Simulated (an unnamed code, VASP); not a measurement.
KH3O2: VASP beside the unnamed code

Contents of INCAR:

```
PREC     = Accurate       # precision mode
ENCUT    = 520            # plane-wave cutoff, eV
EDIFF    = 1E-8           # SCF threshold, eV
ISMEAR   = -1             # smearing method
SIGMA    = 0.02           # smearing width, eV
LREAL    = Auto         
LASPH    = True           # aspherical terms in the spheres
NELM     = 60             # most SCF steps
ALGO     = Normal         # electronic algorithm
ISIF     = 2              # what is computed and relaxed
LWAVE    = False          # write WAVECAR
LCHARG   = False          # write CHGCAR
GGA      = PE             # functional
LEFG     = True         
NBANDS   = 66             # bands
```

File KPOINTS:

```
regular mesh
0
Gamma
  4 4 3
```

File POSCAR:

```
KH3O2
1.0
    5.7809945045      0.0000000000      0.0000000000
    0.0000000000      5.6918400700      0.0000000000
   -2.6658253077      0.0000000000      7.4103903556
K H O
4 12 8
Direct
    0.6995991500      0.7550947700      0.4233878100
    0.3004008500      0.2550947700      0.0766121900
    0.3004008500      0.2449052300      0.5766121900
    0.6995991500      0.7449052300      0.9233878100
    0.9865465000      0.9754613300      0.2467663400
    0.0134535000      0.4754613300      0.2532336600
    0.0134535000      0.0245386700      0.7532336600
    0.9865465000      0.5245386700      0.7467663400
    0.2292479400      0.7106291300      0.1539156000
    0.7707520600      0.2106291300      0.3460844000
    0.7707520600      0.2893708700      0.8460844000
    0.2292479400      0.7893708700      0.6539156000
    0.2290378400      0.7030915800      0.4585281000
    0.2290378400      0.7969084200      0.9585281000
    0.7709621600      0.2969084200      0.5414719000
    0.7709621600      0.2030915800      0.0414719000
    0.6568839900      0.2438586300      0.9148308800
    0.9445029600      0.1415663500      0.2374014900
    0.9445029600      0.3584336500      0.7374014900
    0.0554970400      0.8584336500      0.7625985100
    0.3431160100      0.7561413700      0.0851691200
    0.6568839900      0.2561413700      0.4148308800
    0.3431160100      0.7438586300      0.5851691200
    0.0554970400      0.6415663500      0.2625985100
```

Input for the unnamed code:

```yaml
crystal:
  lattice:
    - [5.7809945045, 0.0, 0.0]
    - [0.0, 5.69184007, 0.0]
    - [-2.6658253077, 0.0, 7.4103903556]
  atoms:
    - { symbol: K, position: [0.69959915, 0.75509477, 0.42338781] }
    - { symbol: K, position: [0.30040085, 0.25509477, 0.07661219] }
    - { symbol: K, position: [0.30040085, 0.24490523, 0.57661219] }
    - { symbol: K, position: [0.69959915, 0.74490523, 0.92338781] }
    - { symbol: H, position: [0.9865465, 0.97546133, 0.24676634] }
    - { symbol: H, position: [0.0134535, 0.47546133, 0.25323366] }
    - { symbol: H, position: [0.0134535, 0.02453867, 0.75323366] }
    - { symbol: H, position: [0.9865465, 0.52453867, 0.74676634] }
    - { symbol: H, position: [0.22924794, 0.71062913, 0.1539156] }
    - { symbol: H, position: [0.77075206, 0.21062913, 0.3460844] }
    - { symbol: H, position: [0.77075206, 0.28937087, 0.8460844] }
    - { symbol: H, position: [0.22924794, 0.78937087, 0.6539156] }
    - { symbol: H, position: [0.22903784, 0.70309158, 0.4585281] }
    - { symbol: H, position: [0.22903784, 0.79690842, 0.9585281] }
    - { symbol: H, position: [0.77096216, 0.29690842, 0.5414719] }
    - { symbol: H, position: [0.77096216, 0.20309158, 0.0414719] }
    - { symbol: O, position: [0.65688399, 0.24385863, 0.91483088] }
    - { symbol: O, position: [0.94450296, 0.14156635, 0.23740149] }
    - { symbol: O, position: [0.94450296, 0.35843365, 0.73740149] }
    - { symbol: O, position: [0.05549704, 0.85843365, 0.76259851] }
    - { symbol: O, position: [0.34311601, 0.75614137, 0.08516912] }
    - { symbol: O, position: [0.65688399, 0.25614137, 0.41483088] }
    - { symbol: O, position: [0.34311601, 0.74385863, 0.58516912] }
    - { symbol: O, position: [0.05549704, 0.64156635, 0.26259851] }
kpoints:
  mp_grid: { grid: [4, 4, 3] }
scf:
  occupations: { method: fermi_dirac, width: 0.02 }
hamiltonian:
  xc: pbe
  pseudopotentials: { kind: paw }
output:
  forces: true
  stress: true
  populations: true
  efg:
    quadrupole_moments_barn: { K: 0.0603, H: 0.00285783, O: -0.02558 }
    contact_densities: true
```

The cell comes from a database or a generator and needn't be the stable form of this composition.

Alike in both runs: task electric field gradients; functional PBE; k mesh 4 × 4 × 3; occupations fermi-dirac, width 0.02 eV; no spin polarisation.

```csv
,VASP,unnamed code
version,VASP 6.6.1,unnamed code
potentials or method,"VASP PAW PBE potentials, release 64 (K_sv, H, O)","plane-wave PAW, scalar-relativistic"
plane-wave cutoff (eV),520,420
valence electrons in the cell,96,96
```

```tsv
	VASP	unnamed code	unnamed code less VASP
gap on the k mesh at the Fermi level (eV)	4.66	4.66	+0.003
pressure (GPa)	2.9	2.8	-0.05
largest component of the traceless stress (GPa)	0.12	0.21	+0.091
rms of the force components (eV/Å)	0.208	0.161	-0.0469
Vzz of the field gradient on the site that differs most (V/Å²)	-97.7	-99.6	-1.84
```

Atom by atom the forces differ by 0.053 eV/Å (rms over components).

Caveats: an odd mesh through Γ misses points on the zone boundary, where band edges often lie. A hybrid or GW would open this gap; PBE tends to underestimate it.

Time and hardware:

|  | VASP | unnamed code |
| --- | --- | --- |
| wall time | not given | 25 s |
| run on | 1 core | 1 thread |
| processor | Intel Xeon Platinum 8488C (Sapphire Rapids) | Intel Xeon Platinum 8375C (Ice Lake) |
| launch command | `mpirun -np 1 vasp_std > vasp.out` | `dft run input.yaml --threads 1 --pin off --max-ram 2560MiB --backend cpu --events-out ev --progress --plain --runs-dir out` |

Each run was timed once on a host shared with other jobs, which can slow it. A run may also have computed things that aren't shown. The unnamed code was a development build.
